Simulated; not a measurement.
SnPd3 (Atokite) under changes of volume

One of the cells (15.607 Å³/atom); the others are scaled copies at fixed shape and fractional positions:

```xyz
4
Lattice="3.9670 0.0000 0.0000 0.0000 3.9670 0.0000 0.0000 0.0000 3.9670" Properties=species:S:1:pos:R:3 pbc="T T T"
Sn    0.0000    0.0000    0.0000
Pd    1.9835    0.0000    1.9835
Pd    0.0000    1.9835    1.9835
Pd    1.9835    1.9835    0.0000
```

```yaml
Program: an electronic-structure code
Functional: PBE
Potentials_or_basis: built-in PAW
Cutoff: "420 eV (not typed: the program's choice for these potentials)"
k_mesh: 7 × 7 × 7
Occupations: fermi-dirac, width 0.05 eV
Spin: no spin polarisation
```

```csv
volume (Å³/atom),energy over the lowest point (meV/atom),pressure (GPa)
14.671,117.83,23.8
14.983,?,?
15.295,45.90,13.6
15.607,23.63,9.4
15.919,9.14,5.6
16.232,1.53,2.3
16.544,0.00,-0.6
```

What does the run at 14.983 Å³/atom give?

Energy over the lowest point 76.92 meV/atom; pressure 18.4 GPa.

Worked out: A Birch-Murnaghan fit of order 3 (a polynomial in V^(-2/3)) to the other rows has its minimum at 16.47 Å³/atom with B0 = V·E''(V) = 150 GPa and B' = 5.4. It gives 76.91 meV/atom at 14.983 Å³/atom, against the run's 76.92, and -dE/dV = 18.4 GPa, against 18.4.

Energies are extrapolated to zero smearing.

Run times: 7 timed runs behind this (PBE single point; inputs of 4 atoms) took 1 to 1.6 s of wall time each (median 1.1 s), on 2 threads of Intel Xeon at 2.6 GHz (Ice Lake). Launch command: `dft run input.yaml --threads 2 --pin off --max-ram 5120MiB --backend cpu --events-out ev --progress --plain --runs-dir out`. The hosts were shared with other jobs. The program was a development build.
